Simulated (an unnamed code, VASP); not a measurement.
# Hf15TiO32 in two plane-wave programs

Wanted: the spread between two codes on one cell, functional and k mesh. The structure shown is the end of the VASP relaxation below.

Main program and level: unnamed code; plane waves, with VASP 6.6.1 beside it; single point at PBEsol.

## 1. The structure

The cell holds 48 atoms: 1 Ti, 15 Hf and 32 O. Its edges and angles: a = 9.447 Å, b = 8.418 Å, c = 9.447 Å, α = 110.8°, β = 113.9°, γ = 108.2°. It derives from HfO2. Nearest the centre at fractional (0.582, 0.492, 0.367): Ti1 at 0.07 Å, O17 at 1.97 Å, O24 at 1.97 Å, O29 at 2.06 Å, O33 at 2.06 Å, O37 at 2.09 Å, O42 at 2.20 Å, O45 at 2.22 Å.

## 2. VASP: relaxation, PBEsol

This run makes the geometry at which the two programs are then compared.

Lines of VASP's logs that name or quote its potential files are left out.

File INCAR:

```
SYSTEM = Hf15TiO32
PREC = Normal
ENCUT = 400
EDIFF = 1E-05
NELM = 120
ISMEAR = 0
SIGMA = 0.05
LREAL = Auto
ALGO = Fast
GGA = PS
NBANDS = 168
ISPIN = 2
MAGMOM = 0.6 0 0 0 0 0 0 0 0 0 0 0 0 0 0 0 0.6 0 0 0 0 0 0 0.6 0 0 0 0 0 0 0 0 0.6 0 0 0 0 0 0 0 0 0 0 0 0 0 0 0
LASPH = .TRUE.
LMAXMIX = 4
LORBIT = 11
LWAVE = True
LCHARG = .TRUE.
KPAR = 4
NCORE = 2
IBRION = 2
NSW = 50
ISIF = 2
EDIFFG = -0.03
POTIM = 0.4
MAXMIX = 40
ISYM = 0
```

File POSCAR:

```
Hf15TiO32
1.0
   -5.9673531372      5.1550931106      5.2013982453
    4.2103679982     -5.1550931106      5.1530429201
    5.9673531372      5.1550931106     -5.2013982453
Ti Hf O
1 15 32
Direct
    0.5833511600      0.4948766300      0.3673453600
    0.0818768200      0.9923264200      0.3670382700
    0.0818768200      0.4923264200      0.8670382700
    0.5818768200      0.9923264200      0.8670382700
    0.8747118500      0.7576735800      0.8395504000
    0.3747118500      0.2576735800      0.8395504000
    0.3747118500      0.7576735800      0.3395504000
    0.8747118500      0.2576735800      0.3395504000
    0.4181231800      0.5076735800      0.6329617300
    0.9181231800      0.0076735800      0.6329617300
    0.9181231800      0.5076735800      0.1329617300
    0.4197856900      0.0104848600      0.1353597100
    0.1252881500      0.2423264200      0.1604496000
    0.6252881500      0.7423264200      0.1604496000
    0.6252881500      0.2423264200      0.6604496000
    0.1252881500      0.7423264200      0.6604496000
    0.5097565300      0.4628748200      0.1269626100
    0.0048688100      0.9563200200      0.1176422900
    0.0048688100      0.4563200200      0.6176422900
    0.5048688100      0.9563200200      0.6176422900
    0.6613222700      0.7936799800      0.7985487900
    0.1613222700      0.2936799800      0.7985487900
    0.1613222700      0.7936799800      0.2985487900
    0.6634257500      0.2894739600      0.2925420800
    0.4951311900      0.5436799800      0.8823577100
    0.9951311900      0.0436799800      0.8823577100
    0.9951311900      0.5436799800      0.3823577100
    0.4951311900      0.0436799800      0.3823577100
    0.3421796400      0.2045093600      0.1998073100
    0.8386777300      0.7063200200      0.2014512100
    0.8386777300      0.2063200200      0.7014512100
    0.3386777300      0.7063200200      0.7014512100
    0.8561012900      0.7102270900      0.5928292100
    0.3616918800      0.2143103300      0.5947293400
    0.3616918800      0.7143103300      0.0947293400
    0.8616918800      0.2143103300      0.0947293400
    0.3798257000      0.5270430700      0.3915767300
    0.8804190100      0.0356896700      0.3973815500
    0.8804190100      0.5356896700      0.8973815500
    0.3804190100      0.0356896700      0.8973815500
    0.1383081200      0.2856896700      0.4052706600
    0.6356642000      0.7788445300      0.4002835500
    0.6383081200      0.2856896700      0.9052706600
    0.1383081200      0.7856896700      0.9052706600
    0.6233936000      0.4653260400      0.6075175800
    0.1195809900      0.9643103300      0.6026184500
    0.1195809900      0.4643103300      0.1026184500
    0.6195809900      0.9643103300      0.1026184500
```

File KPOINTS:

```
Automatic mesh
0
Gamma
2 2 2
0 0 0
```

The projector-augmented-wave data sets are Ti, Hf and O (PBE family, release 64).

Run with:

```bash
mpirun -np 8 vasp_std
```

Numbers of over 12 decimals in the logs are rounded to 6 here.

What it wrote:

```text
[banner, memory and clock lines left out]
running    8 mpi-ranks, on    1 nodes
[...]
|                                                                             |
|               ----> ADVICE to this user running VASP <----                  |
|                                                                             |
|     You enforced a specific xc type in the INCAR file but a different       |
|     [... a line on the potential file left out ...]
|     I HOPE YOU KNOW WHAT YOU ARE DOING!                                     |
|                                                                             |

 LDA part: xc-table for (Slater+PW92), standard interpolation
 POSCAR, INCAR and KPOINTS ok, starting setup
[...]
entering main loop
       N       E                     dE             d eps       ncg     rms          rms(c)
DAV:   1     0.133516199422E+04    0.13352E+04   -0.11231E+05  5376   0.116E+03
DAV:   2    -0.460502363974E+03   -0.17957E+04   -0.17302E+04  6616   0.291E+02
[...]
2 F= -.50642330E+03 E0= -.50642330E+03  d E =-.265653E+00  mag=     0.0000
   6 F= -.50649672E+03 E0= -.50649672E+03  d E =-.169846E-01  mag=    -0.0001
   7 F= -.50649871E+03 E0= -.50649871E+03  d E =-.189672E-01  mag=    -0.0000
   8 F= -.50650457E+03 E0= -.50650457E+03  d E =-.585836E-02  mag=     0.0000
   9 F= -.50650456E+03 E0= -.50650456E+03  d E =-.585586E-02  mag=    -0.0000
  10 F= -.50650762E+03 E0= -.50650762E+03  d E =-.305853E-02  mag=     0.0000
  11 F= -.50650769E+03 E0= -.50650769E+03  d E =-.312925E-02  mag=     0.0000
  12 F= -.50650907E+03 E0= -.50650907E+03  d E =-.137982E-02  mag=    -0.0000
  13 F= -.50650909E+03 E0= -.50650909E+03  d E =-.140126E-02  mag=    -0.0000
  14 F= -.50650987E+03 E0= -.50650987E+03  d E =-.772728E-03  mag=     0.0000
  15 F= -.50650987E+03 E0= -.50650987E+03  d E =-.773712E-03  mag=    -0.0000
  16 F= -.50651026E+03 E0= -.50651026E+03  d E =-.388740E-03  mag=     0.0000
  17 F= -.50651026E+03 E0= -.50651026E+03  d E =-.389078E-03  mag=     0.0000
  18 F= -.50651050E+03 E0= -.50651050E+03  d E =-.246484E-03  mag=    -0.0000
 trial-energy change:   -0.000246  1 .order   -0.000226   -0.000481    0.000030
 step:   1.0689(harm=  1.0689)  dis= 0.00121  next Energy=  -506.510483 (dE=-0.227E-03)
 reached required accuracy - stopping structural energy minimisation
 writing wavefunctions
```

Parts of OUTCAR (step 2):

```text
  Total      -27.5149102    -27.1395810    -26.2105273     -0.6227728     -0.4386030     -0.3137219
  in kB      -81.2110675    -80.1032724    -77.3611429     -1.8381322     -1.2945497     -0.9259594
  external PRESSURE =     -79.5584943 kB  Pullay stress =       0.0000000 kB

 POSITION                                       TOTAL-FORCE (eV/Angst)
 -----------------------------------------------------------------------------------
      0.72937      2.31743      3.65182        -0.012653      0.006800     -0.002356
      5.86600     -2.80635      3.63405         0.007872      0.003785      0.005013
      6.75605      2.36316     -1.55106         0.005203      0.001423      0.009966
      5.88191      2.35019      3.63080        -0.001578     -0.003686     -0.015126
      2.95015      4.90814      4.07611         0.010528     -0.014164      0.005873
      3.86071      4.92668     -1.09800        -0.002642     -0.005033     -0.000642
      2.96128     -0.19776      4.08570         0.011788     -0.010198      0.003654
     -2.09535      4.92362      4.11828         0.002975     -0.015751      0.010842
      3.39925      2.80648      1.51268         0.012635      0.008199      0.003286
     -1.68808      7.94898      1.50052         0.010536     -0.005896      0.002365
     -2.55154      2.80076      6.70547         0.008822      0.008256      0.003383
     -1.65316      2.79629      1.52895         0.001568      0.009008      0.002942
      1.21886      0.23008      1.07329        -0.006817     -0.004791      0.003826
      0.36392      0.23015      6.24354        -0.006607     -0.003820     -0.015397
[...]
-----------------------------------------------------------------------------------
    total drift:                               -0.018852      0.012299     -0.050501

  FREE ENERGIE OF THE ION-ELECTRON SYSTEM (eV)
  ---------------------------------------------------
  free  energy   TOTEN  =      -506.5105029507 eV

  energy  without entropy=     -506.5105029507  energy(sigma->0) =     -506.51050295

 reached required accuracy - stopping structural energy minimisation

 magnetization (x)
# of ion       s       p       d       tot
------------------------------------------
    1        0.000   0.000  -0.000  -0.000
    2        0.000   0.000   0.000   0.000
    3       -0.000  -0.000   0.000  -0.000
    4        0.000  -0.000   0.000   0.000
    5        0.000   0.000   0.000   0.000
    6        0.000   0.000   0.000   0.000
    7       -0.000   0.000   0.000   0.000
    8        0.000   0.000   0.000   0.000
    9        0.000   0.000   0.000   0.000
   10        0.000   0.000   0.000   0.000
   11        0.000  -0.000   0.000   0.000
   12        0.000   0.000   0.000   0.000
   13        0.000   0.000   0.000   0.000
[...]
--------------------------------------------------
tot          0.000   0.000  -0.000   0.000

[... 2 further parts left out ...]
```

The moments of VASP's start collapse, so its state is non-magnetic. The PAW data sets were made with PBE, which is usual practice but a small mismatch for other functionals. The data sets Ti and Hf keep the semicore shell frozen, which is cheaper and a little less accurate.

[end of part 1 of 2]

[Lines on the potential files, build, host, timing and source positions are cut from VASP's logs without a mark.]

[Logs are printed without paths, hosts, clocks, repeated set-up lines and the standing remarks that a program may print on its own settings, such as how far it seeks lower states.]

[Hosts, paths, dates, database ids (printed as entryN), source tags and the programs' standing remarks are cut or masked in the printed files.]
